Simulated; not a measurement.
# What is wrong with this input? (InGaAs2)

Intended: InGaAs2, PBEsol, plane waves and PAW. The input:

```yaml
crystal:
  lattice:
    - [2.1144150349, 1.2207580896, 6.9005105933]
    - [-2.1144150349, 1.2207580896, 6.9005105933]
    - [0.0, -2.4415161791, 6.9005105933]
  atoms:
    - { symbol: In, position: [0.624858, 0.624858, 0.624858] }
    - { symbol: Ga, position: [0.124789, 0.124789, 0.124789] }
    - { symbol: As, position: [0.00475, 0.00475, 0.00475] }
    - { symbol: As, position: [0.495604, 0.495604, 0.495604] }
basis:
  ecutwfc: 420
kpoints:
  mp_grid: { grid: [12, 12, 12] }
hamiltonian:
  xc: pbesol
scf:
  occupations: { method: gaussian, width: 0.1 }
  max_iter: 12
  convergence: { dr2_threshold: "1e-19 eV" }
output:
  forces: true
  stress: true
  eigenvalues: true
```

Command:

```bash
dft run input.yaml --threads 1 --pin off --max-ram 2560MiB --backend cpu --events-out ev --progress --plain --runs-dir out
```

The program printed (HF is the Harris–Foulkes energy, dr2 the density residual in eV):

```text
basis.fft_grid_basis auto: the FFT boxes are laid along the combinations [[1, 0, -1], [0, 1, -1], [0, 0, 1]] of the cell's own vectors, 4.229, 4.229 and 7.320 Å long. The dense box has 30×30×50 points. Along the cell's own vectors, as sized, it would have 50×50×50, 2.78 times as many. Of the 6 symmetry operations that the crystal satisfies within crystal.symmetry.tolerance (time reversal apart …
Pseudopotential: In, paw, valence charge 13, recommended cutoff 420 eV (normal)
Pseudopotential: Ga, paw, valence charge 13, recommended cutoff 420 eV (normal)
Pseudopotential: As, paw, valence charge 15, recommended cutoff 420 eV (normal)
Crystal: 4 atoms, lattice volume = 106.869 Å³
Basis set: ecut = 420 eV, 2093 PW (Γ), FFT grids on a1−a3, a2−a3, a3, exchange–correlation on 60×60×100 points (8 copies of the dense FFT grid, shifted against one another)
Bands: 34, of which v1, the nominal top of the filled ones, is band 28 counted from 1 (27 counted from 0)
Symmetry: 6 space group operations
Space group: R3m (ITA 160), of the structure as read, at distance tolerance 4.7e-5 Å
k-points: 189 of 1728 (time reversal used)
PAW frozen core: In, regenerated for the run's functional, and the local potential with it (the file was generated under x = pbe(κ = 0.804, μ = 0.2195), c = pbe(β = 0.0667))
PAW frozen core: Ga, regenerated for the run's functional, and the local potential with it (the file was generated under x = pbe(κ = 0.804, μ = 0.2195), c = pbe(β = 0.0667))
PAW frozen core: As, regenerated for the run's functional, and the local potential with it (the file was generated under x = pbe(κ = 0.804, μ = 0.2195), c = pbe(β = 0.0667))
Initial density: superposition of atomic densities, corrected by the library's trained network
SCF iter   1: HF=-18895.537836 eV  Δρ=3.92e-3  dr2=3.24e-2
SCF iter   2: HF=-18895.526621 eV  Δρ=1.96e-3  dr2=6.97e-3
SCF iter   3: HF=-18895.525243 eV  Δρ=6.16e-4  dr2=6.48e-4
automatic band count: iteration 3 solves 33 bands in place of 34: the levels show a gap, and the empty bands left out lie too high to hold charge; the band table lists the bands solved (type scf.n_extra_bands for more)
SCF iter   4: HF=-18895.525239 eV  Δρ=2.89e-4  dr2=1.38e-4
automatic band count: iteration 4 solves 34 bands in place of 33: the levels no longer show a gap clear of their residuals, so the SCF keeps every band
   ...
SCF iter  10: HF=-18895.525315 eV  Δρ=5.50e-7  dr2=3.78e-10
SCF iter  11: HF=-18895.525315 eV  Δρ=1.27e-7  dr2=3.43e-11
SCF iter  12: HF=-18895.525315 eV  Δρ=4.98e-8  dr2=5.36e-12
Error: did not converge after 12 iterations: dr2 = 5.36e-12 (threshold 1.00e-19), under the density mixer `msr1`, which `scf.mixing.algorithm: auto` chose by the deck's other keys (type `scf.mixing.algorithm: msr1` to keep it); raise `scf.max_iter`, which need not help a stalled SCF …
```

Task: Why did this happen?

Result: The fault is an SCF threshold too tight for the iterations allowed. The residual can't fall so far within the iterations allowed. The cure is the default threshold.

The change to the input:

```diff
 scf:
-  max_iter: 12
-  convergence: { dr2_threshold: "1e-19 eV" }
```

The mended run converges, with a largest force of 0.042 eV/Å, no gap.

The mended run took 37 s on 1 thread of Intel(R) Xeon(R) 6975P-C (Granite Rapids), with other jobs on the host, peak memory 0.79 GiB.